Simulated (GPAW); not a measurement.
Write an ASE script for GPAW 26.7.0 that does the following.

```
Task                : relaxation of cell and atoms
Functional          : PBEsol
Potentials or basis : PAW data sets generated in the run's folder for this functional
Cutoff              : 600 eV
Basis               : pw
k mesh              : 11 × 11 × 10
Occupations         : fermi-dirac, width 0.05 eV
Spin                : no spin polarisation
Maxiter             : 150
Optimizer           : BFGS
Fmax                : 0.02 eV/Å
Max steps           : 60
Convergence         : density=1e-05 forces=0.0001
```

The system is Ge.

```
CELL_PARAMETERS angstrom
1.39715 -2.60052 0.00000
1.39715 2.60052 0.00000
0.00000 0.00000 2.69823
ATOMIC_POSITIONS crystal
Ge 0.50000 0.50000 0.00000
```

This isn't the form of Ge at room conditions, which is diamond.

These files were run (other wordings do the same):

run.py

```python
from ase import Atoms
from ase.filters import FrechetCellFilter
from ase.io import write
from ase.optimize import BFGS
from gpaw import GPAW, PW, setup_paths

setup_paths.insert(0, '.')

atoms = Atoms(['Ge'],
              cell=[[1.397149, -2.600516, 0.0],
                    [1.397149, 2.600516, 0.0],
                    [0.0, 0.0, 2.698231]],
              scaled_positions=[[0.5, 0.5, 0.0]],
              pbc=True)

calc = GPAW(mode=PW(600),
            xc='PBEsol',
            kpts={'size': (11, 11, 10), 'gamma': True},
            occupations={'name': 'fermi-dirac', 'width': 0.05},
            nbands=8,
            convergence={'density': 1e-05, 'forces': 0.0001},
            maxiter=150,
            txt='gpaw.txt')
atoms.calc = calc
opt = BFGS(FrechetCellFilter(atoms), trajectory='relax.traj', logfile='-')
done = opt.run(fmax=0.02, steps=60)
calc.write('gs.gpw')
write('result.traj', atoms)
print('Converged:', done)
print('Cell:', atoms.cell.cellpar().round(4))
print('Volume:', round(atoms.get_volume(), 4))
print(atoms.get_scaled_positions().round(5))
```

Potentials or basis: PAW data sets generated in the run's folder for this functional, pw.

Run with:

```bash
$ gpaw-setup -f PBEsol Ge
$ OMP_NUM_THREADS=1 python run.py
```

It gave:

```json
{
  "Relaxed volume": "18.36 Å³/atom",
  "Relaxed cell": "a = 2.829 Å, b = 2.829 Å, c = 2.671 Å, α = 90.00°, β = 90.00°, γ = 120.85°",
  "Space group after relaxing (to 0.05 Å)": "Cmmm (No. 65)",
  "Energy gained by relaxing": "21.9 meV/atom",
  "Ionic steps": "8",
  "Pressure after relaxing": "0.0 GPa",
  "Band gap on the k mesh": "none (metal or under the smearing width)"
}
```

Caveat: the real-space grid changes only in steps as the cell moves.

Run time: 2.3 min on 1 thread of Arm Neoverse V1, on a shared host, peak memory 0.21 GiB.
